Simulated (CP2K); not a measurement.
# Al3Pd under changes of volume

One of the cells (15.371 Å³/atom); the others are scaled copies at fixed shape and fractional positions:

```xyz
4
Lattice="3.9469 0.0000 0.0000 0.0000 3.9469 0.0000 0.0000 0.0000 3.9469" Properties=species:S:1:pos:R:3 pbc="T T T"
Pd    0.0000    0.0000    0.0000
Al    1.9735    1.9735    0.0000
Al    1.9735    0.0000    1.9735
Al    0.0000    1.9735    1.9735
```

The cell comes from a database or a generator and needn't be the stable form of this composition.

| Quantity | Value |
| --- | --- |
| Program | CP2K 2026.2 |
| Functional | LDA |
| Potentials or basis | GTH_POTENTIALS Pd GTH-PADE-q18, Al GTH-PADE-q3; TZVP-MOLOPT-PBE-GTH basis |
| Density cutoff | 6803 eV |
| k mesh | 7 × 7 × 7 |
| Occupations | fermi-dirac, width 0.0259 eV |
| Spin | no spin polarisation |

```tsv
volume (Å³/atom)	energy over the lowest point (meV/atom)	pressure (GPa)
14.449	0.00	0.9
14.756	0.70	-1.6
15.064	?	?
15.371	15.52	-6.0
15.679	28.67	-7.8
15.986	45.16	-9.4
16.294	64.47	-10.8
```

**Question.** What does the run at 15.064 Å³/atom give?

**Answer.** Energy over the lowest point 6.04 meV/atom; pressure -3.9 GPa.

Worked out: A Birch-Murnaghan fit of order 3 (a polynomial in V^(-2/3)) to the other rows has its minimum at 14.56 Å³/atom with B0 = V·E''(V) = 124 GPa and B' = 4.6. It gives 6.04 meV/atom at 15.064 Å³/atom, against the run's 6.04, and -dE/dV = -3.9 GPa, against -3.9.

Energies are extrapolated to zero smearing.

Caveats: the basis of atomic orbitals isn't converged, which shifts pressures, moduli and gaps.

Timing: 7 timed runs behind this (LDA single point; inputs of 4 atoms) took 40 to 68 s of wall time each (median 62 s), on 3 MPI ranks of Arm Neoverse N1. Launch command: `OMP_NUM_THREADS=1 mpirun -n 3 cp2k.psmp -i al3pd_eos.inp -o al3pd_eos.out`. The hosts were shared with other jobs, which can slow a run.
